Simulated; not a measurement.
# LaGaO3: the cell at several levels of theory

One table from this session's results is given with a row withheld; the runs are named, their logs left out.

The runs shown are made with an electronic-structure code. PAW datasets, plane waves, zero pressure. No spin polarisation and no zero-point or thermal motion.

### The system as given

Space group Pm-3m (No. 221), cubic; a = 3.913 Å in the conventional setting, 11.99 Å³ an atom. Near La stand 12 O at 2.77 Å; near Ga stand 6 O at 1.96 Å; near O stand 2 Ga at 1.96 Å and 4 La at 2.77 Å.

As a file:

Space group Pm-3m (No. 221). a = 3.913 Å, b = 3.913 Å, c = 3.913 Å, α = 90.00°, β = 90.00°, γ = 90.00°
| atom | site | symmetry | x | y | z |
| --- | --- | --- | --- | --- | --- |
| La | 1b | m-3m | 0.5000 | 0.5000 | 0.5000 |
| Ga | 1a | m-3m | 0.0000 | 0.0000 | 0.0000 |
| O | 3d | 4/mm.m | 0.0000 | 0.5000 | 0.0000 |

The first run:

input.yaml reads:

```yaml
crystal:
  lattice:
    - [3.913456, 0.0, 0.0]
    - [0.0, 3.913456, 0.0]
    - [0.0, 0.0, 3.913456]
  atoms:
    - { symbol: La, position: [0.5, 0.5, 0.5] }
    - { symbol: Ga, position: [0.0, 0.0, 0.0] }
    - { symbol: O, position: [0.0, 0.5, 0.0] }
    - { symbol: O, position: [0.0, 0.0, 0.5] }
    - { symbol: O, position: [0.5, 0.0, 0.0] }
kpoints:
  mp_grid: { grid: [6, 6, 6] }
hamiltonian:
  xc: pbe
scf:
  occupations: { method: fermi_dirac, width: 0.02 }
relax:
  f_tol: 0.005
  cell: {}
```

Run with:

```sh
$ dft run input.yaml --threads 4 --pin off --max-ram 5529MiB --backend cpu --events-out ev --progress --plain --runs-dir out
```

Among the steps run: PBE: cell and atoms; r2SCAN: cell and atoms; PBEsol: cell and atoms; Relaxing with LDA.

One table of the session follows, with a row left open; its other results are not shown here.

| level | a (Å) | volume (Å³/atom) |
| --- | --- | --- |
| PBE | ? | ? |
| r2SCAN | 3.878 | 11.666 |
| PBEsol | 3.865 | 11.544 |
| LDA | 3.828 | 11.220 |

Estimate the missing values for PBE.

As computed: a (Å): 3.914; volume (Å³/atom): 11.992. In the column «a (Å)» it is the highest.

The volume runs from LDA (least) to PBE (most), a spread of 6.9 %, or 2.2 % in length if all axes shared it alike.

Wall time of the runs with 5 atoms in the input: PBE relaxation, 1.9 s; PBEsol relaxation, 4 s; LDA relaxation, 4.3 s; r2SCAN relaxation, 5.8 s. They ran on 4 threads of Arm Neoverse V1. The times give a sense of scale, and aren't a controlled comparison. The hosts were shared, so the times are rough. The program was a development build.
